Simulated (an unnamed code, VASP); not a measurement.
# Cross-check of TePb between VASP and the unnamed code, part 2 of 2

One calculation is typed for both programs; each brings its own data sets. How far apart do they land? The cell is taken from a series of runs on this material, whose earlier steps may have relaxed, scaled, displaced or heated it; both programs get it as it stands.

VASP 6.6.1 and the unnamed code.

So far: The structure; VASP: elastic constants, LDA.

**3. The unnamed code: elastic constants, LDA**

Level of this step: the unnamed code beside VASP: Kohn-Sham DFT, plane waves, LDA (unnamed code).

The unnamed code runs on its default PAW (the set named soft_2) files.

The same cell, functional (in two slightly different forms), mesh and smearing now go to the unnamed code, which takes its cutoff from its data sets.

The input, input.yaml:

```yaml
crystal:
  lattice:
    - [0.0, 3.190555497, 3.190555497]
    - [3.190555497, 0.0, 3.190555497]
    - [3.190555497, 3.190555497, 0.0]
  atoms:
    - { symbol: Te, position: [0.5, 0.5, 0.5] }
    - { symbol: Pb, position: [0.0, 0.0, 0.0] }
kpoints:
  mp_grid: { grid: [6, 6, 6] }
hamiltonian:
  xc: lda
scf:
  occupations: { method: gaussian, width: 0.02 }
output:
  forces: true
  stress: true
  eigenvalues: true
elastic:
  mode: relaxed_ion
  stencil: two_point
```

Launch:

```sh
dft run input.yaml --threads 2 --pin off --max-ram 5120MiB --backend cpu --events-out ev --progress --plain --runs-dir out
```

Numbers of over 12 decimals in the logs are rounded to 6 here.

What it wrote:

```text
Engine: dft, x86_64-unknown-linux-gnu
Pseudopotentials: kind: paw
Pseudopotential: Te, paw, valence charge 16, recommended cutoff 420 eV (normal), Te.paw
Pseudopotential: Pb, paw, valence charge 14, recommended cutoff 420 eV (normal), Pb.paw
Functional definition: SPW92
  exchange = slater_x
  correlation = pw_c
Crystal: 2 atoms, lattice volume = 64.957 Å³
Basis set: ecut = 420 eV, 1243 PW (Γ)
Bands: 19, of which v1, the nominal top of the filled ones, is band 15 counted from 1 (14 counted from 0)
Symmetry: 48 space group operations
Space group: Fm-3m (ITA 225), of the structure as read, at distance tolerance 4.0e-5 Å
k-points: 16 of 216
Non-local potential: Te, projectors of the file, l = 0: 2, l = 1: 2, l = 2: 2, l = 3: 2
Non-local potential: Pb, projectors of the file, l = 0: 2, l = 1: 2, l = 2: 2, l = 3: 2
PAW form: soft (Blöchl's): semilocal exchange-correlation on the pseudo side does not see the compensation charge
PAW frozen core: Te, regenerated for the run's functional, and the local potential with it (the file was generated under x = pbe(κ = 0.804, μ = 0.219515), c = pbe(β = 0.066725))
PAW frozen core: Pb, regenerated for the run's functional, and the local potential with it (the file was generated under x = pbe(κ = 0.804, μ = 0.219515), c = pbe(β = 0.066725))
PAW one-centre angular grid: Te, 590 points (default); XC on 64 Gauss nodes
PAW one-centre angular grid: Pb, 590 points (default); XC on 64 Gauss nodes
Initial density: superposition of atomic densities (neutral atoms: chi_scale 0, normalization atom), corrected by the library's trained network
Initial wavefunctions: pseudopotential atomic-orbital guess
Functional: x = slater, c = lda
SCF iter   1: F=—  HF=-18430.274466 eV  |F-HF|=—  |Δ(HF+E_count)|=         —  Δρ=4.40e-3  dr2=6.57e-3  ethr=1.77e-3  ⟨swp⟩=7.0  Hψ=1631  notcnv=0
preconditioner: auto → none  [insulator: Δε(μ)=0.561 eV  Ē_g=14.743 eV  σ=0.020 eV  W_gap=1.00  n_scr=14 (ndim 8)  ℏωp=20.6 eV  f_vac=0.011  D(μ)=0.00/eV (n_scr^D=0)  ε∞_Penn≈3.0]
SCF iter   2: F=—  HF=-18430.270214 eV  |F-HF|=—  |Δ(HF+E_count)|=   4.25e-3  Δρ=1.84e-3  dr2=9.88e-4  ethr=2.19e-5  ⟨swp⟩=2.0  Hψ=648  notcnv=0
SCF iter   3: F=—  HF=-18430.270087 eV  |F-HF|=—  |Δ(HF+E_count)|=   1.27e-4  Δρ=3.99e-4  dr2=2.18e-4  ethr=3.29e-6  ⟨swp⟩=2.0  Hψ=464  notcnv=0
SCF iter   4: F=—  HF=-18430.270019 eV  |F-HF|=—  |Δ(HF+E_count)|=   6.74e-5  Δρ=1.39e-4  dr2=8.59e-6  ethr=7.27e-7  ⟨swp⟩=3.0  Hψ=473  notcnv=0
SCF iter   5: F=—  HF=-18430.270021 eV  |F-HF|=—  |Δ(HF+E_count)|=   1.48e-6  Δρ=3.19e-5  dr2=5.73e-7  ethr=2.86e-8  ⟨swp⟩=2.0  Hψ=544  notcnv=0
SCF iter   6: F=—  HF=-18430.270021 eV  |F-HF|=—  |Δ(HF+E_count)|=   8.60e-8  Δρ=5.56e-6  dr2=1.45e-8  ethr=1.91e-9  ⟨swp⟩=2.0  Hψ=544  notcnv=0
SCF iter   7: F=—  HF=-18430.270021 eV  |F-HF|=—  |Δ(HF+E_count)|=  5.82e-11  Δρ=6.91e-7  dr2=3.50e-10  ethr=4.84e-11  ⟨swp⟩=2.3  Hψ=441  notcnv=0
SCF iter   8: F=—  HF=-18430.270021 eV  |F-HF|=—  |Δ(HF+E_count)|=  1.38e-10  Δρ=1.87e-7  dr2=2.18e-11  ethr=1.17e-12  ⟨swp⟩=2.1  Hψ=545  notcnv=0
SCF iter   9: F=—  HF=-18430.270021 eV  |F-HF|=—  |Δ(HF+E_count)|=  1.46e-11  Δρ=2.24e-8  dr2=3.17e-13  ethr=7.27e-14 (applied; sched 1.00e-12)  ⟨swp⟩=2.0  Hψ=544  notcnv=0
SCF iter  10: F=-18430.270021 eV  HF=-18430.270021 eV  |F-HF|=1.09e-11  |Δ(HF+E_count)|=  1.09e-11  Δρ=2.62e-9  dr2=4.54e-15  ethr=1.00e-12  ⟨swp⟩=5.1  Hψ=1140  notcnv=0
SCF 1 converged in 10 iterations: F = -18430.270021 eV  dr2 = 4.54e-15
  greatest PAW one-centre occupation: 0.999 electrons in one spin orbital (limit 2), on the Te atom at site 0 (counted from 0), in its partial waves of l = 2
Crystal: 2 atoms, lattice volume = 64.828 Å³
Symmetry: 16 space group operations
k-points: 30 of 216
Initial density: handed on by an earlier stage of this run
Initial wavefunctions: those handed on with the density
[...]
preconditioner: auto → none  [insulator: Δε(μ)=0.566 eV  Ē_g=14.770 eV  σ=0.020 eV  W_gap=1.00  n_scr=14 (ndim 8)  ℏωp=20.6 eV  f_vac=0.009  D(μ)=0.00/eV (n_scr^D=0)  ε∞_Penn≈2.9]
[...]
SCF 2 converged in 7 iterations: F = -18430.269903 eV  dr2 = 2.33e-15
Crystal: 2 atoms, lattice volume = 65.087 Å³
[...]
preconditioner: auto → none  [insulator: Δε(μ)=0.575 eV  Ē_g=14.757 eV  σ=0.020 eV  W_gap=1.00  n_scr=14 (ndim 8)  ℏωp=20.6 eV  f_vac=0.009  D(μ)=0.00/eV (n_scr^D=0)  ε∞_Penn≈2.9]
[...]
SCF 3 converged in 4 iterations: F = -18430.269904 eV  dr2 = 3.97e-14
Symmetry: 8 space group operations
k-points: 46 of 216
[...]
preconditioner: auto → none  [insulator: Δε(μ)=0.560 eV  Ē_g=14.763 eV  σ=0.020 eV  W_gap=1.00  n_scr=14 (ndim 8)  ℏωp=20.6 eV  f_vac=0.009  D(μ)=0.00/eV (n_scr^D=0)  ε∞_Penn≈2.9]
[...]
SCF iter   3: F=—  HF=-18430.269998 eV  |F-HF|=—  |Δ(HF+E_count)|=   1.84e-8  Δρ=3.20e-6  dr2=4.36e-9  ethr=4.32e-10  ⟨swp⟩=2.0  Hψ=1206  notcnv=0
SCF iter   4: F=—  HF=-18430.269998 eV  |F-HF|=—  |Δ(HF+E_count)|=   1.74e-9  Δρ=1.43e-7  dr2=1.28e-11  ethr=1.45e-11  ⟨swp⟩=1.9  Hψ=1121  notcnv=0
SCF iter   5: F=—  HF=-18430.269998 eV  |F-HF|=—  |Δ(HF+E_count)|=    0.00e0  Δρ=2.86e-8  dr2=4.85e-13  ethr=4.28e-14 (applied; sched 1.00e-12)  ⟨swp⟩=2.3  Hψ=1489  notcnv=0
SCF iter   6: F=-18430.269998 eV  HF=-18430.269998 eV  |F-HF|=7.28e-12  |Δ(HF+E_count)|=  3.64e-12  Δρ=9.01e-9  dr2=2.31e-14  ethr=1.00e-12  ⟨swp⟩=5.0  Hψ=3242  notcnv=0
SCF 4 converged in 6 iterations: F = -18430.269998 eV  dr2 = 2.31e-14
iter 1 solved again at ethr=2.96e-12 eV; its pass at ethr=3.10e-3 eV (dr2=8.87e-10 eV) is discarded
SCF iter   1: F=—  HF=-18430.269998 eV  |F-HF|=—  |Δ(HF+E_count)|=         —  Δρ=2.40e-6  dr2=6.66e-10  ethr=2.96e-12  ⟨swp⟩=2.8  Hψ=5554  notcnv=0
SCF iter   2: F=—  HF=-18430.269998 eV  |F-HF|=—  |Δ(HF+E_count)|=  2.84e-10  Δρ=1.10e-6  dr2=1.28e-10  ethr=2.22e-12  ⟨swp⟩=2.2  Hψ=1409  notcnv=0
SCF iter   3: F=—  HF=-18430.269998 eV  |F-HF|=—  |Δ(HF+E_count)|=  3.64e-12  Δρ=1.95e-7  dr2=4.50e-12  ethr=4.27e-13 (applied; sched 1.00e-12)  ⟨swp⟩=2.0  Hψ=1564  notcnv=0
SCF iter   4: F=—  HF=-18430.269998 eV  |F-HF|=—  |Δ(HF+E_count)|=  7.28e-12  Δρ=2.40e-8  dr2=1.73e-13  ethr=1.50e-14 (applied; sched 1.00e-12)  ⟨swp⟩=2.0  Hψ=1217  notcnv=0
SCF iter   5: F=-18430.269998 eV  HF=-18430.269998 eV  |F-HF|=3.64e-12  |Δ(HF+E_count)|=  3.64e-12  Δρ=3.31e-9  dr2=3.60e-15  ethr=1.00e-12  ⟨swp⟩=4.8  Hψ=2985  notcnv=0
SCF 5 converged in 5 iterations: F = -18430.269998 eV  dr2 = 3.60e-15
SCF converged after 10 iterations
Free energy (F): -18430.270021 eV
Harris-Foulkes:  -18430.270021 eV  (|F-HF|=1.09e-11)
Internal energy: -18430.270021 eV  (E = F + TS)
E sigma→0 (E₀):  -18430.270021 eV
Fermi energy:    9.249896 eV
--- Per-component energies (eV) ---
  E_band       = -310.425012
  E_kinetic    = 471.030107
  E_local      = -2339.597108  (includes V_loc(G=0)·N_el)
  E_nonlocal   = 49.437020
  E_hartree    = 1232.608358
  E_xc         = -343.913379
  E_vxc        = -239.477925  (∫ρ·V_xc dr)
  E_paw        = -14611.352114  (= ΣΔE_a)
  E_vpaw       = -717.033647  (= ΣTr[D̂ρ^β])
  E_aug_tail   = -0.000170  (compensation charges beyond the density's cutoff)
  E_ewald      = -2889.083681
  E_core_change = 0.600948  (= ΣΔE_core)
  E_smearing   = -0.000000  (= −TS)
  E_closure    = -0.000000  (closes the sum)
  Σ components = -18430.270021   (vs F -18430.270021, Δ=0.00e0)
--- Forces (eV/Å), atoms counted from 1 ---
  atom   1  Te     0.00000000     0.00000000     0.00000000
  atom   2  Pb    -0.00000000     0.00000000    -0.00000000
  max |Σ_I F_I| component: 2.60e-29 eV/Å
--- Stress (GPa, compression-positive) ---
       -0.003450      -0.000000       0.000000
       -0.000000      -0.003450       0.000000
        0.000000      -0.000000      -0.003450
  P = ⅓ Tr σ = -0.0034 GPa (-0.034 kbar)
--- Band table (eV; the first three rows and the last of 16) ---
  k-point 0: bands = [... 11 lower, 3.3273, 7.4918, 7.4918, 7.4918, 13.0058, 13.0058, 13.0058, 14.7350]
  k-point 1: bands = [... 11 lower, 2.5313, 7.5694, 7.5694, 7.9268, 11.7901, 12.0440, 12.0440, 14.5292]
  k-point 2: bands = [... 11 lower, 1.0330, 7.8029, 7.8029, 8.5408, 10.3139, 10.7071, 10.7071, 15.5052]
  k-point 15: bands = [... 11 lower, 0.9298, 4.5195, 5.3809, 7.5988, 11.7256, 13.1906, 15.0070, 15.0632]
--- Elastic constants: 2 strain directions × 2 members + reference (group order 48) ---
  dense FFT box of the reference and of every strained cell: 32×32×32
  strains applied: 11, 23; error gains: componentwise 1.00 (the most a stress slope's error grows in a printed constant), spectral 1.73 (1 for all six strains in a standard setting)
  C = ∂σ_k/∂η_j (tension-positive GPa; Voigt order 11 22 33 23 13 12):
       136.583      5.317      5.317      0.000      0.000     -0.000
         5.317    136.583      5.317     -0.000      0.000      0.000
         5.317      5.317    136.583     -0.000     -0.000      0.000
        -0.000      0.000      0.000     15.620      0.000     -0.000
        -0.000      0.000     -0.000     -0.000     15.620      0.000
        -0.000      0.000     -0.000      0.000     -0.000     15.620
  reference stress σ⁰ (GPa):      0.003      0.003      0.003      0.000     -0.000      0.000
  C* (energy form; C + prestress term) asymmetry max|C*_kj − C*_jk| = 3.553e-15 GPa — a small one proves nothing (zero by symmetry where the batch's group is 432, −43m or m−3m); a large one is finite-difference/SCF noise where every solve meets its electron count
  moduli (Voigt/Reuss/Hill, GPa): K = 49.07/49.07/49.07   G = 35.63/22.47/29.05   E = 72.78   ν = 0.253
  mechanically stable: yes (min eigenvalue of sym C = 15.62 GPa)
  strain η (Voigt 11):  stress-route row diagonal C_11 = 136.58 GPa, energy-path curvature d²(F+E_count+ΔE)/dδ²/Ω₀ = 136.63 GPa
         δ    σ_11 (GPa)             F (eV)   n_scf  n_hpsi   n_pw
    -2.000e-3      -0.2732      -18430.2699028       7   10566   1297   relax 0 steps, max|allowed force component| 7.89e-30 eV/Å
     2.000e-3       0.2731      -18430.2699042       4    8670   1303   relax 0 steps, max|allowed force component| 3.99e-30 eV/Å
  strain η (Voigt 23):  stress-route row diagonal C_44 = 15.62 GPa, energy-path curvature d²(F+E_count+ΔE)/dδ²/Ω₀ = 15.65 GPa
         δ    σ_23 (GPa)             F (eV)   n_scf  n_hpsi   n_pw
    -2.000e-3      -0.0312      -18430.2699982       6   14614   1303   relax 0 steps, max|allowed force component| 2.14e-29 eV/Å
     2.000e-3       0.0312      -18430.2699982       5   13577   1303   relax 0 steps, max|allowed force component| 9.47e-30 eV/Å
```

Run time: 5.6 s. Hardware: 2 threads of Intel Xeon at 2.30GHz, shared host; peak memory 0.42 GiB.

**4. Comparison**

Known differences besides the potentials themselves: the data sets hold 30 valence electrons in the unnamed code (on its default PAW (the set named soft_2) files) and 20 in VASP; the cutoff is 420 eV in the unnamed code and 500 eV in VASP; VASP's log shows a relativistic correction to its local exchange, the unnamed code's none; VASP takes each elastic constant from one size of strain, the unnamed code from those that its log lists. Total energies have different zeros and are not compared.

Compared:

```csv
quantity,unnamed code,VASP,difference
C11 (GPa),136.6,138.2,-1.15 %
C22 (GPa),136.6,138.2,-1.15 %
C33 (GPa),136.6,138.2,-1.15 %
C12 (GPa),5.3,5.3,+0.89 %
C13 (GPa),5.3,5.3,+0.89 %
C23 (GPa),5.3,5.3,+0.89 %
C44 (GPa),15.6,15.6,+0.45 %
C55 (GPa),15.6,15.6,+0.45 %
C66 (GPa),15.6,15.6,+0.45 %
```

**5. Results**

| Item | Value |
| --- | --- |
| difference in C11 (elastic constants, LDA) | -1.1 % |

The difference in C11 is -1.1 % (elastic constants, LDA), within the 5 % picked in this series as the mark of a large difference. The data sets hold unlike numbers of valence electrons (30 in the unnamed code and 20 in VASP), so part of the differences may come from the potentials. Such differences can come from data sets, numerical settings and the points named under the comparisons, not from the functional's error against experiment.

[Lines on the potential files, build, host, timing and source positions are cut from VASP's logs without a mark.]

[Logs are printed without paths, hosts, clocks, repeated set-up lines and the standing remarks that a program may print on its own settings, such as how far it seeks lower states.]

[Hosts, paths, dates, database ids (printed as entryN), source tags and the programs' standing remarks are cut or masked in the printed files.]

[VASP runs that did not converge can be left out without a line of their own.]
